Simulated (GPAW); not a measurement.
A run of GPAW 26.7.0 is set up as follows.

The input run.py:

```python
from ase import Atoms
from ase.filters import FrechetCellFilter
from ase.io import write
from ase.optimize import LBFGS
from gpaw import GPAW, PW

atoms = Atoms(['Pb', 'Pb', 'S', 'S'],
              cell=[[2.079952695, -5.991296865, 0.0],
                    [2.079952695, 5.991296865, 0.0],
                    [0.0, 0.0, 4.27932094]],
              scaled_positions=[[0.13056335, 0.86943665, 0.25],
                                [0.86943665, 0.13056335, 0.75],
                                [0.35479709, 0.64520291, 0.25],
                                [0.64520291, 0.35479709, 0.75]],
              pbc=True)

calc = GPAW(mode=PW(600),
            xc='LDA',
            kpts={'size': (4, 4, 4), 'gamma': True},
            occupations={'name': 'fermi-dirac', 'width': 0.05},
            nbands=33,
            convergence={'density': 1e-06, 'energy': 1e-06, 'eigenstates': 1e-10},
            maxiter=150,
            txt='gpaw.txt')
atoms.calc = calc
opt = LBFGS(FrechetCellFilter(atoms), trajectory='relax.traj', logfile='-')
done = opt.run(fmax=0.02, steps=60)
calc.write('gs.gpw')
write('result.traj', atoms)
print('Converged:', done)
print('Cell:', atoms.cell.cellpar().round(4))
print('Volume:', round(atoms.get_volume(), 4))
print(atoms.get_scaled_positions().round(5))
```

Potentials or basis: the program's PAW data sets (release 1.2.1) made for this functional, pw.

Command:

```bash
$ OMP_NUM_THREADS=1 python run.py
```

What does it give for the band gap on the k mesh?

1.01 eV, indirect (least direct gap 1.59 eV).

What does it give for the relaxed volume?

24.14 Å³/atom.

The path:
| step | energy change (eV) | largest force (eV/Å) | pressure (GPa) | volume (Å³) |
| --- | --- | --- | --- | --- |
| 1 | 0.0000 | 0.1383 | -3.83 | 106.65 |
| 2 | -0.0172 | 0.0845 | -3.46 | 105.93 |
| 3 | -0.0783 | 0.3658 | -0.13 | 100.33 |
| 4 | -0.0828 | 0.3123 | -0.30 | 100.36 |
| 5 | -0.1005 | 0.0930 | -0.38 | 99.08 |
| 6 | -0.1028 | 0.0519 | -0.16 | 98.31 |
| 7 | -0.1044 | 0.0549 | -0.01 | 97.80 |
| 8 | -0.1081 | 0.0524 | 0.25 | 96.87 |
| 9 | -0.1120 | 0.0399 | 0.34 | 96.29 |
| 10 | -0.1148 | 0.0386 | 0.19 | 96.39 |
| 11 | -0.1155 | 0.0462 | 0.01 | 96.75 |
| 12 | -0.1156 | 0.0464 | -0.04 | 96.85 |
| 13 | -0.1160 | 0.0422 | -0.13 | 97.02 |
| 14 | -0.1165 | 0.0317 | -0.21 | 97.12 |
| 15 | -0.1171 | 0.0135 | -0.22 | 97.04 |
| 16 | -0.1174 | 0.0034 | -0.12 | 96.75 |
| 17 | -0.1174 | 0.0033 | -0.03 | 96.55 |

Caveat: the k mesh is coarse; the real-space grid changes only in steps as the cell moves; spin-orbit coupling is left out, which as a rule narrows the gap of such compounds by several tenths of an eV; the program warned that so skewed a cell can give wrong results. A k mesh can miss the band edges.

The LDA cell relaxation behind this (4 atoms in its input) took 15 min of wall time on one thread of Arm Neoverse V2. The host was shared with other jobs, which can slow a run.
